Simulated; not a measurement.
Te2Au (C2/m): electronic heat capacity and spin susceptibility from the density of states

The calculation used DFT PBE, scalar-relativistic, plane waves, PAW.

Plane waves to 420 eV, a k mesh through Γ of 12×12×8 on the computed 3-atom cell and Gaussian smearing (0.10 eV); no spin polarisation.

Relaxed cell: C2/m, a = 7.317 Å, b = 4.229 Å, c = 5.188 Å, α = 90.00°, β = 90.01°, γ = 90.00°, 3 atoms in the primitive cell. Whether it is the stable form of this composition wasn't checked.

The density of states at the Fermi level is 1.325 states/eV in the cell of 3 atoms (1 formula unit; both spins, tetrahedra on a 18×18×12 mesh).

What Sommerfeld coefficient and Pauli susceptibility does this give?

Per formula unit N(E_F) = 1.325 states/eV. γ = (π²/3) k_B² N(E_F) N_A = 2.357 mJ/(mol K²) per state/eV, so γ = 3.1 mJ/(mol K²), a mole of formula units. χ_P = μ_B² N(E_F) N_A = 3.23×10⁻⁵ emu/mol per state/eV gives 4.3×10⁻⁵ emu/mol. This is the bare band result: a measured γ of the same phase is as a rule larger by a factor 1 + λ from phonons and spin fluctuations, the spin part of χ is larger by the Stoner factor, and a measured χ also holds orbital and core terms. N(E_F) at one energy is sensitive to the mesh where the density of states has sharp peaks.

Spin-orbit coupling is left out, which matters for the bands of heavy elements.

Cost: 1 run of about 2.8 core-minutes, on Arm Neoverse V1 (shared hosts).